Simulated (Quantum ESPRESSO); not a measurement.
An input for Quantum ESPRESSO 7.5 (AlP):

File run.py:

```python
import numpy as np
from ase.calculators.espresso import Espresso, EspressoProfile
from ase.io import read

atoms = read('AlP.cif')

input_data = {
    'control': {'calculation': 'scf', 'prefix': 'pwscf', 'outdir': './tmp', 'tprnfor': True, 'tstress': True, 'disk_io': 'nowf'},
    'system': {'ecutwfc': 44.0, 'nbnd': 9, 'input_dft': 'pbesol', 'occupations': 'smearing', 'smearing': 'fd'},
    'electrons': {'conv_thr': 4e-10, 'electron_maxstep': 80, 'mixing_beta': 0.5},
}
pseudopotentials = {'Al': 'Al.upf', 'P': 'P.upf'}
profile = EspressoProfile(command='pw.x', pseudo_dir='pseudo')
dft = Espresso(profile=profile, input_data=input_data, pseudopotentials=pseudopotentials, kpts=(8, 8, 8), koffset=(0, 0, 0))
atoms.calc = dft

print(f'energy {atoms.get_potential_energy():.8f} eV')
print('forces (eV/A)')
print(np.round(atoms.get_forces(), 6))
print('stress (eV/A^3, Voigt)')
print(np.round(atoms.get_stress(), 8))
print(f'Fermi level {dft.get_fermi_level():.4f} eV')
```

Contents of AlP.cif:

```cif
data_AlP
_cell_length_a 3.85443906
_cell_length_b 3.85443906
_cell_length_c 3.85443906
_cell_angle_alpha 60.00000000
_cell_angle_beta 60.00000000
_cell_angle_gamma 60.00000000
_space_group_name_H-M_alt 'P1'
_space_group_name_Hall 'P 1'
_space_group_IT_number 1
loop_
_space_group_symop_operation_xyz
'x,y,z'
loop_
_atom_site_label
_atom_site_type_symbol
_atom_site_symmetry_multiplicity
_atom_site_Wyckoff_symbol
_atom_site_fract_x
_atom_site_fract_y
_atom_site_fract_z
_atom_site_occupancy
P1 P 1 a 0.7500000000 0.7500000000 0.7500000000 1
Al1 Al 1 a 0.0000000000 0.0000000000 0.0000000000 1
```

Potentials or basis: PseudoDojo 0.4.1 SR PBE standard.

Command:

```sh
$ OMP_NUM_THREADS=1 python run.py
```

Task: Does this run start?

Result: The run stopped without a result. It printed:

Output:

```text
subprocess.CalledProcessError: Command '['pw.x', '-in', 'espresso.pwi']' returned non-zero exit status 1.
```

espresso.pwo:

```text
This program is part of the open-source Quantum ESPRESSO suite
     for quantum simulation of materials; please cite
         "P. Giannozzi et al., J. Phys.:Condens. Matter 21 395502 (2009);
         "P. Giannozzi et al., J. Phys.:Condens. Matter 29 465901 (2017);
         "P. Giannozzi et al., J. Chem. Phys. 152 154105 (2020);
     in publications or presentations arising from this work. More details at

Warning: card &CELL ignored
Warning: card &FCP ignored
Warning: card &RISM ignored

 %%%%%%%%%%%%%%%%%%%%%%%%%%%%%%%%%%%%%%%%%%%%%%%%%%%%%%%%%%%%%%%%%%%%%%%%%%%%%%
     Error in routine  set_occupations (1):
      smearing requires a value for gaussian broadening (degauss)
 %%%%%%%%%%%%%%%%%%%%%%%%%%%%%%%%%%%%%%%%%%%%%%%%%%%%%%%%%%%%%%%%%%%%%%%%%%%%%%

     stopping ...
```

Timing: the PBEsol single point behind this (2 atoms in its input) lasted 0.71 s of wall time on one thread of Arm Neoverse V1. The host was shared with other jobs.
